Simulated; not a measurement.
# GaSb (I-4m2): reference runs

Aim: a first look at GaSb with PBE, on the cell as given and on a disturbed one.

Program: an electronic-structure code. These are calculated values, not measurements. Logs are shortened: lines on timing, memory, paths and dates and some standing lists are left out, and cuts for length are marked.

### 1 The crystal as given

It takes space group I-4m2 (No. 119, tetragonal). Conventional cell: a = 5.507 Å, b = 5.507 Å, c = 3.181 Å, α = 90.00°, β = 90.00°, γ = 90.00°. Around Sb (site symmetry -4m2) lie 4 Ga at 2.87 Å and 2 Sb at 3.18 Å. Around Ga (site symmetry -4m2) lie 4 Sb at 2.87 Å and 2 Ga at 3.18 Å.

Measurements of this composition are mostly on another form, of space group No. 216.

### 2 Single point, PBE

input.yaml reads:

```yaml
crystal:
  lattice:
    - [-2.753434, 2.753434, 1.590707]
    - [2.753434, -2.753434, 1.590707]
    - [2.753434, 2.753434, -1.590707]
  atoms:
    - { symbol: Sb, position: [0.0, 0.0, 0.0] }
    - { symbol: Ga, position: [0.75, 0.25, 0.5] }
hamiltonian:
  xc: pbe
  pseudopotentials: { kind: paw }
kpoints:
  mp_grid: { grid: [10, 10, 10] }
scf:
  occupations: { method: fermi_dirac, width: 0.05 }
output:
  forces: true
  stress: true
  eigenvalues: true
  write_density: true
  write_potential: true
  elf: true
  volumetric_format: npy
```

Potentials or basis: built-in PAW.

Started as:

```
$ dft run input.yaml --threads 2 --pin off --max-ram 5120MiB --backend cpu --events-out ev --progress --plain --runs-dir out
```

Standard output:

```text
Warning: RAYON_NUM_THREADS=2 ignored (pool sized by the plan → 2); use --threads N
Engine: dft, aarch64-unknown-linux-gnu
Pseudopotentials: kind: paw
Pseudopotential: Sb, paw, valence charge 15, recommended cutoff 420 eV (normal), Sb.paw
Pseudopotential: Ga, paw, valence charge 13, recommended cutoff 420 eV (normal), Ga.paw
Functional definition: PBE
  parameter kappa = 0.804
  parameter beta = 0.06672455060314922
  exchange = pbe_x(kappa = kappa, mu = beta*pi^2/3)
  correlation = pbe_c(beta = beta)
Crystal: 2 atoms, lattice volume = 48.239 Å³
Basis set: ecut = 420 eV, 941 PW (Γ), exchange–correlation on 60×60×60 points (8 copies of the dense FFT grid, shifted against one another)
Bands: 18, of which v1, the nominal top of the filled ones, is band 14 counted from 1 (13 counted from 0)
Symmetry: 8 space group operations
Space group: I-4m2 (ITA 119), of the structure as read, at distance tolerance 3.6e-5 Å
k-points: 102 of 1000 (time reversal used)
Non-local potential: Sb, projectors of the file, l = 0: 2, l = 1: 2, l = 2: 2, l = 3: 2
Non-local potential: Ga, projectors of the file, l = 0: 2, l = 1: 2, l = 2: 3, l = 3: 1
PAW form: soft (Blöchl's): semilocal exchange-correlation on the pseudo side does not see the compensation charge
PAW one-centre angular grid: Sb, 590 points (default); XC on 64 Gauss nodes
PAW one-centre angular grid: Ga, 590 points (default); XC on 64 Gauss nodes
Initial density: superposition of atomic densities (neutral atoms: chi_scale 0, normalization atom), corrected by the library's trained network
Initial wavefunctions: pseudopotential atomic-orbital guess
Functional: x = pbe(κ = 0.804, μ = 0.2195149727645171), c = pbe(β = 0.06672455060314922)
SCF iter   1: F=—  HF=-10267.457264 eV  |F-HF|=—  |Δ(HF+E_count)|=         —  Δρ=1.72e-3  dr2=2.09e-3  ethr=1.77e-3  ⟨swp⟩=6.0  Hψ=9103  notcnv=0
preconditioner: auto → Kerker (q_TF=auto, 2.492 Å⁻¹)  [metal: Δε(μ)=0.009 eV  Ē_g=14.350 eV  σ=0.050 eV  W_gap=0.04  n_scr=16 (ndim 8)  ℏωp=22.7 eV  f_vac=0.000  D(μ)=0.53/eV (n_scr^D=0)]
SCF iter   2: F=—  HF=-10267.456117 eV  |F-HF|=—  |Δ(HF+E_count)|=   1.15e-3  Δρ=1.12e-3  dr2=9.68e-4  ethr=7.45e-6  ⟨swp⟩=2.1  Hψ=3694  notcnv=0
SCF iter   3: F=—  HF=-10267.456063 eV  |F-HF|=—  |Δ(HF+E_count)|=   5.35e-5  Δρ=6.60e-4  dr2=1.17e-4  ethr=3.46e-6  ⟨swp⟩=2.0  Hψ=3261  notcnv=0
SCF iter   4: F=—  HF=-10267.455948 eV  |F-HF|=—  |Δ(HF+E_count)|=   1.16e-4  Δρ=2.59e-4  dr2=1.90e-5  ethr=4.19e-7  ⟨swp⟩=2.1  Hψ=2812  notcnv=0
SCF iter   5: F=—  HF=-10267.455938 eV  |F-HF|=—  |Δ(HF+E_count)|=   1.01e-5  Δρ=1.50e-4  dr2=6.40e-6  ethr=6.77e-8  ⟨swp⟩=2.0  Hψ=3014  notcnv=0
SCF iter   6: F=—  HF=-10267.455935 eV  |F-HF|=—  |Δ(HF+E_count)|=   2.86e-6  Δρ=3.02e-5  dr2=3.43e-7  ethr=2.28e-8  ⟨swp⟩=2.0  Hψ=3261  notcnv=0
SCF iter   7: F=-10267.455935 eV  HF=-10267.455935 eV  |F-HF|=3.97e-8  |Δ(HF+E_count)|=   6.63e-8  Δρ=1.23e-5  dr2=3.93e-8  ethr=3.57e-10  ⟨swp⟩=9.3  Hψ=13367  notcnv=0
SCF 1 converged in 7 iterations: F = -10267.455935 eV  dr2 = 3.93e-8
SCF converged after 7 iterations
Free energy (F): -10267.455935 eV
Harris-Foulkes:  -10267.455935 eV  (|F-HF|=3.97e-8)
Internal energy: -10267.451139 eV  (E = F + TS)
E sigma→0 (E₀):  -10267.453537 eV
Entropy (-TS):   -0.004795 eV (-2.398 meV/atom)
Fermi energy:    9.928412 eV
--- Per-component energies (eV) ---
  E_band       = -198.313624
  E_kinetic    = 321.334973
  E_local      = -3363.756202  (includes V_loc(G=0)·N_el)
  E_nonlocal   = 784.961852
  E_hartree    = 1557.374254
  E_xc         = -207.527148
  E_vxc        = -154.049783  (∫ρ·V_xc dr)
  E_paw        = -6561.731224  (= ΣΔE_a)
  E_vpaw       = -901.565505  (= ΣTr[D̂ρ^β])
  E_aug_tail   = -0.000108  (compensation charges beyond the density's cutoff)
  E_ewald      = -2798.107537
  E_smearing   = -0.004795  (= −TS)
  E_closure    = 0.000000  (closes the sum)
  Σ components = -10267.455935   (vs F -10267.455935, Δ=0.00e0)
--- Forces (eV/Å), atoms counted from 1 ---
  atom   1  Sb     0.00000000     0.00000000    -0.00000000
  atom   2  Ga    -0.00000000     0.00000000     0.00000000
  max |Σ_I F_I| component: 5.20e-17 eV/Å
--- Stress (GPa, compression-positive) ---
        0.451511       0.000000       0.000000
        0.000000       0.451511       0.000000
        0.000000       0.000000      -0.454993
  P = ⅓ Tr σ = 0.1493 GPa (1.493 kbar)
--- Band table (eV; the first three rows and the last of 102) ---
  k-point 0: bands = ["-19.1093", "-19.0102", "-19.0102", "-18.9930", "-18.9914", "-4.9695", "-4.8862", "-4.8811", "-4.8589", "-4.8589", "-1.9996", "7.0117", "8.0852", "8.0852", "13.3965", "14.9165", "17.0531", "17.0531"]
  k-point 1: bands = ["-19.1093", "-19.0102", "-19.0099", "-18.9932", "-18.9908", "-4.9685", "-4.8884", "-4.8800", "-4.8590", "-4.8579", "-1.9122", "6.0261", "8.1896", "8.8802", "13.8618", "14.7475", "16.3117", "16.5951"]
  k-point 2: bands = ["-19.1093", "-19.0103", "-19.0092", "-18.9937", "-18.9892", "-4.9660", "-4.8939", "-4.8773", "-4.8595", "-4.8555", "-1.6552", "4.6505", "8.4967", "9.7746", "14.1927", "15.0371", "15.3918", "15.7098"]
  k-point 101: bands = ["-19.1093", "-19.0074", "-19.0074", "-18.9993", "-18.9786", "-4.9691", "-4.9621", "-4.8525", "-4.8525", "-4.8512", "0.6190", "4.0511", "4.9936", "4.9936", "13.3579", "14.8951", "20.3230", "20.3230"]
```

v_z.tsv:

```text
# z_ang	v_es[eV]	v_tot[eV]
# format = dft-planar-average/11
# xc	pbe
# density_cutoff_ev	1680
# datasets	Sb=:simpson_from_first_knot:soft	Ga=:simpson_from_first_knot:soft
# lattice	-2.753434000	2.753434000	1.590707000
# lattice	2.753434000	-2.753434000	1.590707000
# lattice	2.753434000	2.753434000	-1.590707000
# sites	2
# site	51	0.000000000	0.000000000	0.000000000
# site	31	0.000000000	2.753434000	0.795353500
0.000000	3.116787e0	-8.245293e0
0.140211	3.224774e0	-8.069309e0
0.280421	3.551094e0	-7.544226e0
0.420632	4.103402e0	-6.681482e0
0.560843	4.878755e0	-5.524898e0
0.701054	5.848740e0	-4.165864e0
[... 22 lines left out ...]
3.925901	3.551094e0	-7.544226e0
4.066111	3.224774e0	-8.069309e0
```

Wall time 6.2 s (2 threads of Arm Neoverse V1, shared host); peak memory 0.4 GiB.

What came out:

```
Free energy            : -10267.4559 eV
Pressure               : 0.1 GPa
Band gap on the k mesh : none (metal or under the smearing width)
```

Stress tensor (GPa, compression positive):
```
 0.45  0.00  0.00
 0.00  0.45  0.00
 0.00  0.00 -0.45
```

Levels at points of the mesh, in eV from the Fermi level:
```
              k point  band 10  band 11  band 12  band 13  band 14  band 15  band 16  band 17  band 18
   (0.00, 0.00, 0.00)   -14.79   -11.93    -2.92    -1.84    -1.84     3.47     4.99     7.12     7.12
  (0.00, 0.00, -0.50)   -14.78   -10.46    -8.00     0.01     1.81     2.17     2.38     4.55     6.55
  (0.00, -0.50, 0.00)   -14.76    -8.30    -5.59    -2.43    -1.47    -1.12     2.43     3.29     5.15
(-0.50, -0.50, -0.50)   -14.78    -9.31    -5.88    -4.93    -4.93     3.43     4.97    10.39    10.39
```

Spin-orbit coupling is left out, which matters for the levels of Sb.

### 3 Single point, PBE (atoms moved at random, drawn with an rms of 0.05 Å)

input.yaml reads:

```yaml
crystal:
  lattice:
    - [-2.753434, 2.753434, 1.590707]
    - [2.753434, -2.753434, 1.590707]
    - [2.753434, 2.753434, -1.590707]
  atoms:
    - { symbol: Sb, position: [-0.00295, -0.003432, 0.004475] }
    - { symbol: Ga, position: [0.752286, 0.246414, 0.489785] }
hamiltonian:
  xc: pbe
  pseudopotentials: { kind: paw }
kpoints:
  mp_grid: { grid: [10, 10, 10] }
scf:
  occupations: { method: fermi_dirac, width: 0.05 }
output:
  forces: true
  stress: true
  eigenvalues: true
```

Potentials or basis: built-in PAW.

Started as:

```
$ dft run input.yaml --threads 2 --pin off --max-ram 5120MiB --backend cpu --events-out ev --progress --plain --runs-dir out
```

Standard output:

```text
Warning: RAYON_NUM_THREADS=2 ignored (pool sized by the plan → 2); use --threads N
[... 9 set-up lines as earlier in the session ...]
Crystal: 2 atoms, lattice volume = 48.239 Å³
Basis set: ecut = 420 eV, 941 PW (Γ), exchange–correlation on 60×60×60 points (8 copies of the dense FFT grid, shifted against one another)
[... 35 lines left out ...]
  E_xc         = -207.537545
  E_vxc        = -154.063842  (∫ρ·V_xc dr)
  E_paw        = -6561.732148  (= ΣΔE_a)
  E_vpaw       = -901.565851  (= ΣTr[D̂ρ^β])
  E_aug_tail   = -0.000108  (compensation charges beyond the density's cutoff)
  E_ewald      = -2797.422790
  E_smearing   = -0.004838  (= −TS)
  E_closure    = 0.000000  (closes the sum)
  Σ components = -10267.449455   (vs F -10267.449455, Δ=0.00e0)
--- Forces (eV/Å), atoms counted from 1 ---
  atom   1  Sb    -0.18833186    -0.07691913     0.02829636
  atom   2  Ga     0.18832560     0.07691647    -0.02829765
  max |Σ_I F_I| component: 6.26e-6 eV/Å
--- Stress (GPa, compression-positive) ---
        0.929930      -0.018428      -0.413264
       -0.018428       0.170026       0.183752
       -0.413264       0.183752      -0.397427
  P = ⅓ Tr σ = 0.2342 GPa (2.342 kbar)
--- Band table (eV; the first three rows and the last of 504) ---
  k-point 0: bands = ["-19.1095", "-19.0108", "-19.0099", "-18.9934", "-18.9916", "-4.9724", "-4.8893", "-4.8841", "-4.8620", "-4.8611", "-2.0038", "7.0110", "8.0666", "8.1079", "13.3785", "14.9120", "17.0212", "17.1077"]
  k-point 1: bands = ["-19.1094", "-19.0107", "-19.0097", "-18.9936", "-18.9910", "-4.9714", "-4.8914", "-4.8830", "-4.8617", "-4.8605", "-1.9165", "6.0288", "8.1846", "8.8848", "13.8411", "14.7444", "16.3136", "16.6197"]
  k-point 2: bands = ["-19.1094", "-19.0107", "-19.0091", "-18.9941", "-18.9894", "-4.9689", "-4.8969", "-4.8803", "-4.8620", "-4.8583", "-1.6601", "4.6546", "8.4908", "9.7761", "14.1937", "14.9835", "15.3951", "15.7648"]
  k-point 503: bands = ["-19.1094", "-19.0080", "-19.0071", "-18.9997", "-18.9789", "-4.9725", "-4.9647", "-4.8572", "-4.8551", "-4.8523", "0.6141", "4.0182", "5.0010", "5.0227", "13.3503", "14.8985", "20.2869", "20.3724"]
```

Run time: 21 s. Hardware: 2 threads of Arm Neoverse V1, shared host; peak memory 0.7 GiB.

What came out:

* Free energy: -10267.4495 eV
* Pressure: 0.2 GPa
* Largest force: 0.205 eV/Å
* Band gap on the k mesh: none (metal or under the smearing width)

Forces in eV/Å, atoms in the order of the input:
```
Sb  -0.188 -0.077  0.028
Ga   0.188  0.077 -0.028
```

Stress tensor (GPa, compression positive):
```
 0.93 -0.02 -0.41
-0.02  0.17  0.18
-0.41  0.18 -0.40
```

Levels at points of the mesh, in eV from the Fermi level:
```
              k point  band 11  band 12  band 13  band 14  band 15  band 16  band 17  band 18
   (0.00, 0.00, 0.00)   -11.93    -2.92    -1.86    -1.82     3.45     4.99     7.09     7.18
  (0.00, 0.00, -0.50)   -10.47    -7.99    -0.01     1.83     2.15     2.40     4.55     6.55
  (0.00, -0.50, 0.00)    -8.34    -5.54    -2.47    -1.39    -1.10     2.29     3.41     4.95
 (0.00, -0.50, -0.50)    -8.33    -5.52    -2.46    -1.52    -1.12     2.44     3.35     5.13
  (-0.50, 0.00, 0.00)    -8.29    -5.60    -2.41    -1.55    -1.12     2.50     3.28     5.27
 (-0.50, 0.00, -0.50)    -8.26    -5.71    -2.37    -1.46    -1.07     2.43     3.22     5.26
 (-0.50, -0.50, 0.00)   -10.46    -8.00     0.01     1.79     2.20     2.40     4.54     6.54
(-0.50, -0.50, -0.50)    -9.31    -5.91    -4.93    -4.90     3.42     4.97    10.36    10.45
```

The run has no spin-orbit coupling, so splittings on Sb are missing.
